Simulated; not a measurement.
**How much do the gradients of TaF5 with an F vacancy depend on the method?**

Cell: a supercell of TaF5 (space group C2/m) built from a COD entry, with the ions relaxed around the defect (PBE).

```
Ta F
1.0
     4.15416    7.18390    4.97908
     4.15416   -7.18390    4.97908
     9.54620    0.00000    0.00000
Ta F
8 39
Cartesian
  1.9511 0.0000 0.8421
  11.2972 0.0000 6.1620
  6.5842 0.0000 3.8221
  15.5148 0.0000 8.7617
  8.6195 2.9443 7.4553
  9.1610 3.0206 2.5750
  8.6195 -2.9443 7.4553
  9.1610 -3.0206 2.5750
  11.8675 0.0000 7.9735
  6.1101 0.0000 2.0045
  14.9113 0.0000 6.9869
  10.4045 0.0000 4.5109
  9.5661 0.0000 9.1301
  8.4046 0.0000 0.2657
  7.6994 0.0000 5.3228
  9.8930 4.1487 6.8694
  14.6210 -3.0617 6.8561
  3.2865 -2.9962 3.1543
  8.0017 4.2864 3.2128
  3.2865 2.9962 3.1543
  8.0017 -4.2864 3.2128
  9.8930 -4.1487 6.8694
  14.6210 3.0617 6.8561
  10.4581 1.2772 1.8951
  9.8691 1.3824 6.7826
  7.9926 1.4337 3.1526
  7.3494 1.3990 8.0160
  7.9926 -1.4337 3.1526
  7.3494 -1.3990 8.0160
  10.4581 -1.2772 1.8951
  9.8691 -1.3824 6.7826
  7.4184 -5.8971 5.8715
  12.4244 1.3877 5.6942
  5.4650 1.3783 4.3112
  10.2878 -5.7949 4.3448
  5.4650 -1.3783 4.3112
  10.2878 5.7949 4.3448
  7.4184 5.8971 5.8715
  12.4244 -1.3877 5.6942
  5.3129 -4.5910 4.1319
  10.1437 2.6612 4.1205
  7.7883 2.7586 5.7855
  12.5844 -4.5146 5.8692
  7.7883 -2.7586 5.7855
  12.5844 4.5146 5.8692
  5.3129 4.5910 4.1319
  10.1437 -2.6612 4.1205
```

Atoms are numbered from 1 in the order listed; like atoms form one site, named after its first atom.

First run. Computed with an electronic-structure code: DFT, PBE, plane waves and PAW, scalar-relativistic, 420 eV cutoff, Γ-centred 3×3×3 k-points, Fermi–Dirac smearing 0.01 eV, cell charge +1.

| site | atom | V_zz (10²¹ V/m²) | η |
| --- | --- | --- | --- |
| Ta1 | 1 | 25.5 | 0.12 |
| Ta2 | 2 | -31.4 | 0.29 |
| Ta6 | 6 | -38.4 | 0.75 |
| F12 | 12 | 3.60 | 0.24 |
| F13 | 13 | 6.86 | 0.04 |
| F14 | 14 | 5.22 | 0.00 |
| F15 | 15 | 4.74 | 0.23 |
| F18 | 18 | 4.23 | 0.39 |
| F26 | 26 | 11.53 | 0.36 |
| F32 | 32 | 5.83 | 0.38 |
| F34 | 34 | 4.10 | 0.37 |
| F41 | 41 | 4.83 | 0.21 |
| F42 | 42 | 4.05 | 0.18 |
| F43 | 43 | 4.87 | 0.21 |

Second run. The same atoms and settings, except that the functional is r2SCAN and the cutoff is 500 eV.

(1) What does the second run give?

## Answers

(1) 

```tsv
site	atom	V_zz	η	change of V_zz
Ta1	1	26.1	0.11	+0.64
Ta2	2	-31.5	0.29	-0.15
Ta6	6	-38.7	0.76	-0.35
F12	12	3.89	0.26	+0.29
F13	13	7.21	0.04	+0.35
F14	14	5.52	0.01	+0.30
F15	15	5.02	0.20	+0.28
F18	18	4.52	0.35	+0.29
F26	26	11.53	0.37	0.00
F32	32	6.18	0.39	+0.35
F34	34	4.36	0.33	+0.26
F41	41	5.10	0.19	+0.27
F42	42	4.32	0.16	+0.27
F43	43	5.14	0.20	+0.27
```

The largest change of V_zz is on Ta1, from 25.5 to 26.1. In per cent, |V_zz| changes by 0 to +3 on Ta, 0 to +8 on F (all sites that start above 0.5). The table leaves out 15 of the 29 sites, with |V_zz| up to 34.98; their tensors move by 0.30 at most along any direction. The statements above cover all sites.

The defect repeats with the cell of 47 atoms, so it feels its images: sites between two images don't show the values beside a lone defect, and zeros or small values of η there can come from the images' arrangement. F and Ta carry a gradient in the pure host already, so the values there aren't the defect's effect alone. A uniform background compensates the cell's charge. Without spin–orbit coupling the gradients at and beside Ta can be off by some per cent, at some sites by more. With these PAW files V_zz is typically within 2 to 3 % of all-electron values, but misses above 10 % occur on Ta.

Of two timed runs behind this (inputs of 47 atoms), the shorter took 3.4 min of wall time and the longer 8.8 min, on 4 threads of Arm Neoverse V1. Launch command: `dft run input.yaml --threads 4 --pin off --max-ram 8192MiB --backend cpu --events-out ev --progress --plain --runs-dir out`. The machines were shared with other jobs. The program was a development build.
